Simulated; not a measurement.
Density of states of Al$_{2}$O$_{3}$ (R3m, a = 2.988 Å, b = 2.988 Å, c = 17.154 Å, α = 90.00°, β = 90.00°, γ = 120.00°), in states per eV and primitive cell, averaged over bins of 0.5 eV. The calculation used DFT LDA, scalar-relativistic, plane waves, PAW.

Settings: cutoff 420 eV, Γ-centred mesh 12×12×12 on the computed 5-atom cell, Gaussian smearing of 0.02 eV; no spin polarisation.

The cell is relaxed at this level. The states (both spins) are summed by tetrahedra on a 18×18×18 mesh at the self-consistent density. Energies are bin centres; the table starts no lower than −8 eV and ends at 6 eV, or lower where the solved bands end.

The gap is 4.36 eV at this level, with the zero inside it.

```tsv
E − E_F (eV)	total	O 2p	Al 3p	Al 3s	O 2s
-7.80	2.29	1.78	0.24	0.20	0.06
-7.30	2.83	2.21	0.39	0.12	0.09
-6.80	3.35	2.76	0.38	0.11	0.08
-6.30	3.04	2.61	0.25	0.07	0.07
-5.80	1.60	1.35	0.16	0.04	0.05
-5.30	2.12	1.82	0.20	0.04	0.04
-4.80	2.53	2.24	0.21	0.03	0.03
-4.30	3.32	3.01	0.21	0.01	0.04
-3.80	3.75	3.52	0.11	0.03	0.03
-3.30	3.88	3.73	0.07	0.02	0.01
-2.80	1.95	1.90	0.02	0.01	0.01
-2.30	0.14	0.14	0.00	0.00	0.00
-1.80	0.00	0.00	0.00	0.00	0.00
-1.30	0.00	0.00	0.00	0.00	0.00
-0.80	0.00	0.00	0.00	0.00	0.00
-0.30	0.00	0.00	0.00	0.00	0.00
0.20	0.00	0.00	0.00	0.00	0.00
0.70	0.00	0.00	0.00	0.00	0.00
1.20	0.00	0.00	0.00	0.00	0.00
1.70	0.00	0.00	0.00	0.00	0.00
2.20	0.01	0.00	0.00	0.01	0.00
2.70	0.07	0.01	0.01	0.03	0.02
3.20	0.14	0.02	0.03	0.04	0.05
3.70	0.28	0.04	0.08	0.06	0.08
4.20	0.51	0.08	0.21	0.05	0.12
4.70	1.77	0.26	0.85	0.12	0.25
5.20	1.14	0.21	0.56	0.09	0.12
5.70	1.27	0.21	0.47	0.28	0.15
```

The columns after the total are the Löwdin projections on the occupied valence shells of the potentials. The rest of the total lies in shells that are empty in the free atom, which aren't projected, and between the atoms.

This form isn't the usual stable structure of the compound.

Run times: 3 timed runs behind this needed 0.89 s to 2.3 min of wall time each, on 1 to 4 threads of Intel Xeon Platinum 8259CL (Skylake/Cascade Lake), where recorded. Of these: LDA single point, 2.3 min on one thread. Launch command of the longest: `dft run input.yaml --threads 1 --pin off --max-ram 2560MiB --backend cpu --events-out ev --progress --plain --runs-dir out`. Some hosts were shared, and the program was a development build.
